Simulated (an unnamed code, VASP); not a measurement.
# Cross-check of TiO2 between VASP and the unnamed code

Aim: how closely do two programs agree when they are given the same cell, functional and k mesh? The cell is taken from a series of runs on this material, whose earlier steps may have relaxed, scaled, displaced or heated it; both programs get it as it stands.

Program: the unnamed code. Level of theory: plane waves, with VASP 6.6.1 beside it; PBEsol, DFT+U. Results are calculated unless marked as measured.

### 1. Set-up

The cell holds 96 atoms: 32 Ti and 64 O. Its edges and angles: a = 9.077 Å, b = 10.990 Å, c = 9.758 Å, α = 90.0°, β = 90.0°, γ = 90.0°. It derives from TiO2 (TiO2 (Pbcn)). Nearest the centre at fractional (0.500, 0.500, 0.750): O43 at 1.30 Å, O94 at 1.31 Å, Ti32 at 1.52 Å, Ti22 at 1.54 Å, O63 at 2.39 Å, O74 at 2.40 Å, O76 at 2.51 Å, O61 at 2.54 Å. The cell carries charge −1.

### 2. The unnamed code: single point, PBEsol, DFT+U

The unnamed code runs on its PAW soft_1 files.

With cell and atoms fixed, the geometry can't cause a difference; cores, projectors, grids and the points listed under the comparison can.

Input file input.yaml:

```yaml
crystal:
  lattice:
    - [9.07692266, 0.0, 0.0]
    - [0.0, 10.99029839, 0.0]
    - [0.0, 0.0, 9.75820543]
  atoms:
    - { symbol: Ti, position: [0.24998, 0.33535, 0.375527] }
    - { symbol: Ti, position: [-0.000358, 0.414187, 0.125008] }
[... 2 atom lines left out ...]
    - { symbol: O, position: [0.363937, 0.306182, 0.0407] }
[... 1 atom line left out ...]
    - { symbol: O, position: [0.386109, 0.441731, 0.292049] }
[... 3 atom lines left out ...]
    - { symbol: O, position: [0.385703, 0.056867, 0.040507] }
[... 1 atom line left out ...]
    - { symbol: Ti, position: [0.250051, 0.33555, 0.874644] }
[... 1 atom line left out ...]
    - { symbol: Ti, position: [0.250065, 0.164638, 0.624363] }
[... 2 atom lines left out ...]
    - { symbol: O, position: [0.113233, 0.441961, 0.959384] }
[... 2 atom lines left out ...]
    - { symbol: O, position: [0.3636, 0.192022, 0.790412] }
    - { symbol: O, position: [0.113939, 0.057405, 0.709032] }
    - { symbol: O, position: [0.385882, 0.057014, 0.540412] }
[... 3 atom lines left out ...]
    - { symbol: Ti, position: [0.250499, 0.663079, 0.124608] }
    - { symbol: Ti, position: [-0.000274, 0.586475, 0.374728] }
    - { symbol: O, position: [0.364102, 0.806696, 0.040116] }
[... 1 atom line left out ...]
    - { symbol: O, position: [0.385808, 0.942471, 0.290258] }
    - { symbol: O, position: [0.135561, 0.807938, 0.209627] }
    - { symbol: O, position: [0.363769, 0.692737, 0.290713] }
    - { symbol: O, position: [0.113101, 0.557107, 0.209662] }
    - { symbol: O, position: [0.38129, 0.554537, 0.04601] }
[... 5 atom lines left out ...]
    - { symbol: O, position: [0.363753, 0.807998, 0.53992] }
    - { symbol: O, position: [0.113722, 0.942513, 0.959439] }
    - { symbol: O, position: [0.385773, 0.943285, 0.790319] }
    - { symbol: O, position: [0.134172, 0.808049, 0.708553] }
    - { symbol: O, position: [0.359972, 0.696688, 0.788594] }
[... 3 atom lines left out ...]
    - { symbol: Ti, position: [0.74954, 0.335659, 0.374567] }
[... 5 atom lines left out ...]
    - { symbol: O, position: [0.885767, 0.44249, 0.290312] }
[... 1 atom line left out ...]
    - { symbol: O, position: [0.864051, 0.192154, 0.290335] }
[... 3 atom lines left out ...]
    - { symbol: Ti, position: [0.749522, 0.335115, 0.874583] }
    - { symbol: Ti, position: [0.500236, 0.415681, 0.624128] }
    - { symbol: Ti, position: [0.749399, 0.164986, 0.625851] }
    - { symbol: Ti, position: [0.499727, 0.085352, 0.874858] }
[... 1 atom line left out ...]
    - { symbol: O, position: [0.61489, 0.440072, 0.961021] }
[... 5 atom lines left out ...]
    - { symbol: O, position: [0.636045, 0.191728, 0.959469] }
    - { symbol: Ti, position: [0.750472, 0.835229, 0.374922] }
    - { symbol: Ti, position: [0.499473, 0.913786, 0.12473] }
    - { symbol: Ti, position: [0.748704, 0.664648, 0.123211] }
    - { symbol: Ti, position: [0.500058, 0.585628, 0.374844] }
[... 3 atom lines left out ...]
    - { symbol: O, position: [0.635663, 0.80778, 0.209755] }
[... 5 atom lines left out ...]
    - { symbol: Ti, position: [0.500093, 0.913796, 0.62501] }
    - { symbol: Ti, position: [0.749174, 0.663077, 0.625368] }
    - { symbol: Ti, position: [0.499429, 0.582964, 0.874848], spin: 1.0 }
[... 3 atom lines left out ...]
    - { symbol: O, position: [0.635518, 0.806694, 0.709565] }
    - { symbol: O, position: [0.864614, 0.692408, 0.79041] }
    - { symbol: O, position: [0.618538, 0.554739, 0.70439] }
    - { symbol: O, position: [0.886676, 0.557274, 0.540126] }
    - { symbol: O, position: [0.639555, 0.696594, 0.960986] }
total_charge: -1
basis:
  ecutwfc: 420
  xc_grid: 2
hamiltonian:
  xc: pbesol
  hubbard:
    sites: [{ species: Ti, l: d, u_eff: 4.5 }]
    projectors: ortho-atomic
  pseudopotentials: { kind: paw, paw: { folder: soft_1 }, xc_functional: pbe }
kpoints:
  mp_grid: { grid: [1, 1, 1] }
magnetization:
  spin_polarized: true
  initial_magnetization: 1
  spin_locking: { lock_magnetization: hard }
scf:
  occupations: { method: fermi_dirac, width: 0.01 }
  max_iter: 120
  lower_state_search: "off"
output:
  forces: true
  eigenvalues: true
  eigenstates: { localisation: true }
checkpoint:
  read: "../B.x0875.run"
  write: "../B.x0750.run"
  compress: false
  write_wavefunctions: true
  write_every: 100000
```

The run is started by

```console
> dft run input.yaml --threads 32 --pin off --max-ram 84787MiB --backend cuda --events-out ev --progress --plain --runs-dir out --max-vram 78GiB
```

Numbers of over 12 decimals in the logs are rounded to 6 here.

Log:

```text
Warning: checkpoint.read: the run can stay near the saved state's solution: 96 site(s) moved relative to the saved geometry (max |Δs| = 1.315e-3 fractional); the SCF starts from the saved state under `checkpoint.density_extrapolation: transplant`, in force with no word given; its orbitals are not used off its sites. A run without `checkpoint.read` takes nothing of the state. A lower free energy from it at the same po
Engine: dft, aarch64-unknown-linux-gnu
Pseudopotentials: kind: paw
Pseudopotential: Ti, paw, valence charge 12, recommended cutoff 420 eV (normal), soft_1/Ti.paw
Pseudopotential: O, paw, valence charge 6, recommended cutoff 420 eV (normal), soft_1/O.paw
Functional definition: PBEsol
  exchange = pbesol_x
  correlation = pbesol_c
[...]
Crystal: 96 atoms, lattice volume = 973.460 Å³
Basis set: ecut = 420 eV, 19055 PW (Γ), exchange–correlation on 128×150×144 points (8 copies of the dense FFT grid, shifted against one another)
Bands: 481, of which v1, the nominal top of the filled ones, is band 385 counted from 1 (384 counted from 0)
Symmetry: 1 space group operations
Space group: P1 (ITA 1), of the structure as read, at distance tolerance 9.9e-5 Å
Magnetic group: BNS 1.1 (UNI 1), of the structure as read, at distance tolerance 9.9e-5 Å
k-points: 1
Non-local potential: Ti, projectors of the file, l = 0: 3, l = 1: 2, l = 2: 3, l = 3: 1
Non-local potential: O, projectors of the file, l = 0: 2, l = 1: 2, l = 2: 1
PAW form: soft (Blöchl's): semilocal exchange-correlation on the pseudo side does not see the compensation charge
PAW frozen core: Ti, regenerated for the run's functional, and the local potential with it (the file was generated under x = pbe(κ = 0.804, μ = 0.219515), c = pbe(β = 0.066725))
PAW frozen core: O, regenerated for the run's functional, and the local potential with it (the file was generated under x = pbe(κ = 0.804, μ = 0.219515), c = pbe(β = 0.066725))
PAW one-centre angular grid: Ti, 590 points (default); XC on 64 Gauss nodes
PAW one-centre angular grid: O, 110 points (default); XC on 64 Gauss nodes
Initial density: read from a saved state, or passed on in memory by an earlier SCF of this step, an earlier step, the calling program or the single point that the run made first, carried with its atoms to this geometry
Starting moments: Σ|m| = 1 μB on 1 of 96 sites; this step starts from the density that it was given
Initial wavefunctions: pseudopotential atomic-orbital guess
[...]
Functional: x = pbesol(κ = 0.804, μ = 0.123457), c = pbesol(β = 0.046)
iter 1 solved again at ethr=1.46e-6 eV; its pass at ethr=3.10e-3 eV (dr2=1.12e-2 eV) is discarded
SCF iter   1: F=—  HF=-115062.779292 eV  |Δ(HF+E_count)|=         —  Δρ=4.06e-4 (↑3.91e-4 ↓4.06e-4)  dr2=1.13e-2  dr2_m=3.80e-5  M=1.000 μB ∫|m|=1.178 μB  Hψ=5771
preconditioner: auto → Resta (q_TF=auto, 2.623 Å⁻¹)  ε∞=8.3  [insulator: Δε(μ)=1.379 eV  Ē_g=9.947 eV  σ=0.010 eV  W_gap=1.00  n_scr=282 (ndim 8)  ℏωp=27.0 eV  f_vac=0.013  D(μ)=0.00/eV (n_scr^D=0)  ε∞_Penn≈8.3]
spin=Collinear: Resta preconditioning applied to the charge; magnetization (m = ρ↑ − ρ↓) channel mixes plain (no charge-response kernel on spin).
SCF iter   2: F=—  HF=-115062.783506 eV  |Δ(HF+E_count)|=   4.21e-3  Δρ=2.62e-4 (↑2.52e-4 ↓2.62e-4)  dr2=4.40e-3  dr2_m=3.19e-5  M=1.000 μB ∫|m|=1.179 μB  Hψ=1156
[...]
SCF iter  31: F=—  HF=-115062.783845 eV  |Δ(HF+E_count)|=   3.67e-5  Δρ=1.67e-5 (↑1.67e-5 ↓1.92e-6)  dr2=1.21e-6  dr2_m=6.12e-7  M=1.000 μB ∫|m|=1.188 μB  Hψ=4182
Mixer restart at iter 31: flushing history
iteration 31: the SCF's residuals had fallen too slowly under its mixing. It goes on by minimising its free energy, and can end on another state than longer mixing would; under `scf.algorithm: density_mixing` no SCF does so, but by `scf.convergence.dm_fallback`
SCF iter  32: F=—  HF=-115062.783852 eV  |Δ(HF+E_count)|=   6.42e-6  Δρ=6.85e-6 (↑6.85e-6 ↓3.97e-6)  dr2=5.44e-7  dr2_m=1.23e-7  M=1.000 μB ∫|m|=1.188 μB  Hψ=6195
SCF iter  33: F=—  HF=-115062.783965 eV  |Δ(HF+E_count)|=   1.13e-4  Δρ=2.55e-5 (↑1.87e-5 ↓2.55e-5)  dr2=8.15e-6  dr2_m=9.98e-7  M=1.000 μB ∫|m|=1.188 μB  Hψ=5376
SCF iter  34: F=—  HF=-115062.784541 eV  |Δ(HF+E_count)|=   5.75e-4  Δρ=1.26e-5 (↑1.26e-5 ↓7.58e-6)  dr2=1.68e-6  dr2_m=3.65e-7  M=1.000 μB ∫|m|=1.187 μB  Hψ=4519
SCF iter  35: F=—  HF=-115062.784654 eV  |Δ(HF+E_count)|=   1.14e-4  Δρ=1.53e-5 (↑1.53e-5 ↓1.47e-5)  dr2=3.04e-6  dr2_m=5.45e-7  M=1.000 μB ∫|m|=1.187 μB  Hψ=4675
SCF iter  36: F=—  HF=-115062.784669 eV  |Δ(HF+E_count)|=   1.41e-5  Δρ=4.38e-6 (↑4.38e-6 ↓3.57e-6)  dr2=3.00e-7  dr2_m=7.85e-8  M=1.000 μB ∫|m|=1.187 μB  Hψ=3862
[...]
SCF iter  40: F=—  HF=-115062.784682 eV  |Δ(HF+E_count)|=   1.79e-6  Δρ=8.52e-7 (↑8.52e-7 ↓6.13e-7)  dr2=5.59e-9  dr2_m=3.17e-9  M=1.000 μB ∫|m|=1.186 μB  Hψ=3775
SCF iter  41: F=-115062.784683 eV  HF=-115062.784683 eV  |Δ(HF+E_count)|=   9.01e-7  Δρ=5.90e-7 (↑5.90e-7 ↓4.95e-7)  dr2=1.60e-9  dr2_m=1.81e-9  M=1.000 μB ∫|m|=1.186 μB  Hψ=3852
SCF iter  42: F=-115062.784683 eV  HF=-115062.784683 eV  |Δ(HF+E_count)|=    0.00e0  Δρ=5.90e-7 (↑5.90e-7 ↓4.95e-7)  dr2=1.60e-9  dr2_m=1.81e-9  M=1.000 μB ∫|m|=1.186 μB  Hψ=3408
SCF 1 converged in 42 iterations: F = -115062.784683 eV  dr2 = 1.60e-9
  greatest PAW one-centre occupation: 0.999 electrons in one spin orbital (limit 2), on the Ti atom at site 87 (counted from 0), in its partial waves of l = 0
SCF converged after 42 iterations
Stability not told: the SCF's own minimisation came to no verdict on its close; the lowest value that the minimisation read is 1.2e-2 (residual 8.0e-3): no lower mode is shown, and none is ruled out
Magnetization: 1.0000 μB (385.0000 up, 384.0000 down)
Absolute magnetization: 1.1845 μB (∫|ρ↑−ρ↓|, with the PAW one-centre terms)
Spin contamination: 0.0052 ħ² per cell (⟨S²⟩ above its minimum at these occupations)
Per-site moments (μB) at R_I (Å): [(0.0002533, 0.778007), (0.000218289, 0.780798), (0.000289131, 0.780631), (0.000143108, 0.779699), (-0.000911128, 0.782911), (-7.390288882406614e-5, 0.780377), (-2.6801293212261074e-5, 0.778007), (-0.000109328, 0.781254), (-2.834169518151442e-6
Free energy (F): -115062.784683 eV
Harris-Foulkes:  -115062.784683 eV  (|F-HF|=4.26e-9)
Internal energy: -115062.784683 eV  (E = F + TS)
E sigma→0 (E₀):  -115062.784683 eV
Fermi energy:    11.784694 (↑ 11.787304, ↓ 10.918546) eV
--- Per-component energies (eV) ---
  E_band       = -5997.258141
  E_kinetic    = 19712.120931
  E_local      = -49158.299005  (includes V_loc(G=0)·N_el)
  E_nonlocal   = 5203.237970
  E_hartree    = 18426.395406
  E_xc         = -8259.957007
  E_vxc        = -10508.350693  (∫ρ·V_xc dr)
  E_hubbard    = 114.245892  (on-site DFT+U / exact-exchange correction)
  E_vhub       = 77.929709  (the Hubbard potential's part of the band-sum identity)
  E_paw        = -42505.658101  (= ΣΔE_a)
  E_vpaw       = -8176.735754  (= ΣTr[D̂ρ^β])
  E_aug_tail   = 0.047643  (compensation charges beyond the density's cutoff)
  E_ewald      = -58601.637143
  E_core_change = 6.718731  (= ΣΔE_core)
  E_smearing   = -0.000000  (= −TS)
  E_closure    = -0.000000  (closes the sum)
  E_deformation_potential = -19.303685  (in the stress; not in F)
  Σ components = -115062.784683   (vs F -115062.784683, Δ=0.00e0)
--- Forces (eV/Å), atoms counted from 1 ---
  atom   1  Ti    -0.11368795     0.04149092    -0.20432174
  atom   2  Ti     0.01472228     0.08831387    -0.03924920
  atom   3  Ti     0.00405715    -0.01811574    -0.03247811
  atom   4  Ti     0.01128064    -0.06738602    -0.03604584
  atom   5  O     -0.01880330    -0.03236335    -0.00777558
  atom   6  O      0.03670855    -0.03840074     0.00660151
  [... 90 more lines of this table ...]
  max |Σ_I F_I| component: 4.77e-6 eV/Å
--- Band table (eV) ---
  k-point 0 ↑: bands = ["-48.1800", "-47.9969", "-47.9860", "-47.9758", "-47.9645", "-47.9633", "-47.9596", "-47.9576", "-47.9565", "-47.9512", "-47.9476", "-47.9466", "-47.9425", "-47.9377", "-47.930
  k-point 0 ↓: bands = ["-48.1715", "-47.9966", "-47.9857", "-47.9757", "-47.9642", "-47.9629", "-47.9592", "-47.9572", "-47.9563", "-47.9509", "-47.9473", "-47.9462", "-47.9420", "-47.9372", "-47.930
Occupation matrices written to <dir>
```

Run time: 19 s. Hardware: 1 × NVIDIA GB200 (shared by up to 2 runs) with 32 threads of Arm Neoverse V2, shared host; peak memory 1.5 GiB.

Reading the cycles: dr2 is the Hartree energy of the density residual (eV), the measure of convergence; HF is the Harris–Foulkes estimate of the energy, which meets the free energy F at convergence.

(Part 1 of 2 ends here.)

[Lines on the potential files, build, host, timing and source positions are cut from VASP's logs without a mark.]

[Logs are printed without paths, hosts, clocks, repeated set-up lines and the standing remarks that a program may print on its own settings, such as how far it seeks lower states.]

[Hosts, paths, dates, database ids (printed as entryN), source tags and the programs' standing remarks are cut or masked in the printed files.]

[VASP runs that did not converge can be left out without a line of their own.]
